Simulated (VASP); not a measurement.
# PbS: 2 changes to a working input (refit of a machine-learned force field)

PbS, Amm2 (no. 38), 16 atoms in the cell. PBEsol, machine-learned force field (refit); PAW potentials Pb, S (PBE set).

This input works:

INCAR.step1:
```
ML_LMLFF = T            
ML_MODE  = refit        
LWAVE    = F              # write WAVECAR
LCHARG   = F              # write CHGCAR
ML_AFILT2= 0.002        
ML_RCUT2 = 5.0          
ML_W1    = 0.1          
ML_MRB1  = 12           
ML_MRB2  = 8            
ML_IALGO_LINREG= 4             
```

INCAR.step2:
```
ML_LMLFF = T            
ML_MODE  = run          
LWAVE    = F              # write WAVECAR
LCHARG   = F              # write CHGCAR
IBRION   = 11             # ionic algorithm
ISIF     = 2              # what is computed and relaxed
NSW      = 14             # ionic steps
ISYM     = 0            
ML_IERR  = 1            
ML_OUTPUT_MODE= 1             
```

INCAR.step3:
```
ML_LMLFF = T            
ML_MODE  = run          
LWAVE    = F              # write WAVECAR
LCHARG   = F              # write CHGCAR
IBRION   = 0              # ionic algorithm
NSW      = 300            # ionic steps
POTIM    = 2              # step
TEBEG    = 300          
TEEND    = 300          
ISYM     = 0            
MDALGO   = 3            
LANGEVIN_GAMMA= 10 10        
ISIF     = 2              # what is computed and relaxed
RANDOM_SEED= 143426 0 0   
ML_OUTBLOCK= 10           
NBLOCK   = 300          
ML_IERR  = 50            
```

KPOINTS:
```
k-points
0
Gamma
  1 1 1
```

POSCAR.step1:
```
PbS
1.0
    8.1398560000      0.0000000000      0.0000000000
    0.0000000000      5.6898180000      5.5735990000
    0.0000000000     -5.6898180000      5.5735990000
Pb S
8 8
Direct
    0.0000000000      0.8237310000      0.8237310000
    0.5000000000      0.8237310000      0.8237310000
    0.2500000000      0.1373870000      0.1373870000
    0.7500000000      0.1373870000      0.1373870000
    0.0000000000      0.3391490000      0.6631120000
    0.5000000000      0.3391490000      0.6631120000
    0.0000000000      0.6631120000      0.3391490000
    0.5000000000      0.6631120000      0.3391490000
    0.2500000000      0.6372510000      0.6372510000
    0.7500000000      0.6372510000      0.6372510000
    0.0000000000      0.3108960000      0.3108960000
    0.5000000000      0.3108960000      0.3108960000
    0.2500000000      0.1178520000      0.7748220000
    0.7500000000      0.1178520000      0.7748220000
    0.2500000000      0.7748220000      0.1178520000
    0.7500000000      0.7748220000      0.1178520000
```

POSCAR.step2:
```
PbS
1.0
    7.857177000000      0.000000000000      0.000000000000
    0.000000000000      5.492223000000      5.380040000000
    0.000000000000     -5.492223000000      5.380040000000
Pb S
8 8
Direct
   -0.050453080000      0.842615640000      0.846115240000
    0.454672420000      0.834237830000      0.805445870000
    0.179450370000      0.178798360000      0.071201290000
    0.682033820000      0.087919070000      0.223272330000
   -0.004920660000      0.330805130000      0.678484820000
    0.458049390000      0.278321640000      0.599260440000
    0.039755920000      0.641443820000      0.325889700000
    0.521194850000      0.687264080000      0.349382030000
    0.270846210000      0.564897420000      0.647491220000
    0.781429250000      0.633166400000      0.601901390000
   -0.055391770000      0.273909780000      0.341097460000
    0.436997650000      0.348859340000      0.244425420000
    0.215903750000      0.032463880000      0.638346610000
    0.738742090000      0.142234660000      0.902128290000
    0.273919270000      0.833486130000      0.099580260000
    0.777122090000      0.688167450000      0.114547000000
```

POSCAR.step3:
```
PbS
1.0
   23.571531528903      0.000000000000      0.000000000000
    0.000000000000     16.476670395732     16.140121466272
    0.000000000000    -10.984446930488     10.760080977515
Pb S
144 144
Direct
    0.000000000000      0.274580000000      0.411870000000
    0.000000000000      0.274580000000      0.911870000000
    0.000000000000      0.607910000000      0.411870000000
    0.000000000000      0.607910000000      0.911870000000
    0.000000000000      0.941240000000      0.411870000000
    0.000000000000      0.941240000000      0.911870000000
    0.333330000000      0.274580000000      0.411870000000
    0.333330000000      0.274580000000      0.911870000000
    0.333330000000      0.607910000000      0.411870000000
    0.333330000000      0.607910000000      0.911870000000
    0.333330000000      0.941240000000      0.411870000000
    0.333330000000      0.941240000000      0.911870000000
    0.666670000000      0.274580000000      0.411870000000
    0.666670000000      0.274580000000      0.911870000000
    0.666670000000      0.607910000000      0.411870000000
    0.666670000000      0.607910000000      0.911870000000
    0.666670000000      0.941240000000      0.411870000000
    0.666670000000      0.941240000000      0.911870000000
    0.166670000000      0.274580000000      0.411870000000
    0.166670000000      0.274580000000      0.911870000000
    0.166670000000      0.607910000000      0.411870000000
    0.166670000000      0.607910000000      0.911870000000
    0.166670000000      0.941240000000      0.411870000000
    0.166670000000      0.941240000000      0.911870000000
    0.500000000000      0.274580000000      0.411870000000
    0.500000000000      0.274580000000      0.911870000000
    0.500000000000      0.607910000000      0.411870000000
    0.500000000000      0.607910000000      0.911870000000
    0.500000000000      0.941240000000      0.411870000000
    0.500000000000      0.941240000000      0.911870000000
    0.833330000000      0.274580000000      0.411870000000
    0.833330000000      0.274580000000      0.911870000000
    0.833330000000      0.607910000000      0.411870000000
    0.833330000000      0.607910000000      0.911870000000
    0.833330000000      0.941240000000      0.411870000000
    0.833330000000      0.941240000000      0.911870000000
    0.083330000000      0.045800000000      0.068690000000
    0.083330000000      0.045800000000      0.568690000000
    0.083330000000      0.379130000000      0.068690000000
    0.083330000000      0.379130000000      0.568690000000
    0.083330000000      0.712460000000      0.068690000000
    0.083330000000      0.712460000000      0.568690000000
    0.416670000000      0.045800000000      0.068690000000
    0.416670000000      0.045800000000      0.568690000000
    0.416670000000      0.379130000000      0.068690000000
    0.416670000000      0.379130000000      0.568690000000
    0.416670000000      0.712460000000      0.068690000000
    0.416670000000      0.712460000000      0.568690000000
    0.750000000000      0.045800000000      0.068690000000
    0.750000000000      0.045800000000      0.568690000000
    0.750000000000      0.379130000000      0.068690000000
    0.750000000000      0.379130000000      0.568690000000
    0.750000000000      0.712460000000      0.068690000000
    0.750000000000      0.712460000000      0.568690000000
    0.250000000000      0.045800000000      0.068690000000
    0.250000000000      0.045800000000      0.568690000000
    0.250000000000      0.379130000000      0.068690000000
    0.250000000000      0.379130000000      0.568690000000
    0.250000000000      0.712460000000      0.068690000000
    0.250000000000      0.712460000000      0.568690000000
    0.583330000000      0.045800000000      0.068690000000
[... 180 lines left out ...]
    0.583330000000      0.039280000000      0.887410000000
    0.583330000000      0.372620000000      0.387410000000
    0.583330000000      0.372620000000      0.887410000000
    0.583330000000      0.705950000000      0.387410000000
    0.583330000000      0.705950000000      0.887410000000
    0.916670000000      0.039280000000      0.387410000000
    0.916670000000      0.039280000000      0.887410000000
    0.916670000000      0.372620000000      0.387410000000
    0.916670000000      0.372620000000      0.887410000000
    0.916670000000      0.705950000000      0.387410000000
    0.916670000000      0.705950000000      0.887410000000
    0.083330000000      0.258270000000      0.058930000000
    0.083330000000      0.258270000000      0.558930000000
    0.083330000000      0.591610000000      0.058930000000
    0.083330000000      0.591610000000      0.558930000000
    0.083330000000      0.924940000000      0.058930000000
    0.083330000000      0.924940000000      0.558930000000
    0.416670000000      0.258270000000      0.058930000000
    0.416670000000      0.258270000000      0.558930000000
    0.416670000000      0.591610000000      0.058930000000
    0.416670000000      0.591610000000      0.558930000000
    0.416670000000      0.924940000000      0.058930000000
    0.416670000000      0.924940000000      0.558930000000
    0.750000000000      0.258270000000      0.058930000000
    0.750000000000      0.258270000000      0.558930000000
    0.750000000000      0.591610000000      0.058930000000
    0.750000000000      0.591610000000      0.558930000000
    0.750000000000      0.924940000000      0.058930000000
    0.750000000000      0.924940000000      0.558930000000
    0.250000000000      0.258270000000      0.058930000000
    0.250000000000      0.258270000000      0.558930000000
    0.250000000000      0.591610000000      0.058930000000
    0.250000000000      0.591610000000      0.558930000000
    0.250000000000      0.924940000000      0.058930000000
    0.250000000000      0.924940000000      0.558930000000
    0.583330000000      0.258270000000      0.058930000000
    0.583330000000      0.258270000000      0.558930000000
    0.583330000000      0.591610000000      0.058930000000
    0.583330000000      0.591610000000      0.558930000000
    0.583330000000      0.924940000000      0.058930000000
    0.583330000000      0.924940000000      0.558930000000
    0.916670000000      0.258270000000      0.058930000000
    0.916670000000      0.258270000000      0.558930000000
    0.916670000000      0.591610000000      0.058930000000
    0.916670000000      0.591610000000      0.558930000000
    0.916670000000      0.924940000000      0.058930000000
    0.916670000000      0.924940000000      0.558930000000
```

1 further input file isn't shown.

Commands (each step's output is kept before the next begins):
```
cat potpaw_PBE.64/Pb/POTCAR potpaw_PBE.64/S/POTCAR > POTCAR
cp ../ML_AB.train ML_AB
cp INCAR.step1 INCAR
cp POSCAR.step1 POSCAR
mpirun -np 4 vasp_gam > vasp.out
cp ML_FFN ML_FF
# POSCAR.test: 13 further structures after the one in POSCAR, taken evenly from XDATCAR of a force-field run
cp INCAR.step2 INCAR
cp POSCAR.step2 POSCAR
mpirun -np 4 vasp_gam < POSCAR.test > vasp.out
cp INCAR.step3 INCAR
cp POSCAR.step3 POSCAR
mpirun -np 4 vasp_gam > vasp.out
```

Change A:

```
+ ML_MCONF = 5
```

Change B:

```
- ML_MODE = refit
+ ML_MODE = fit
```

How does each of the changed runs end?

## Answer

- A: VASP stops with «ML_MCONF is smaller than the number of structures in the ML_AB file (298), please increase ML_MCONF». Room for too few structures.
- B: VASP stops with «ERROR: Option for ML_MODE not recognized. Please specify a valid option». Unknown word for ML_MODE.
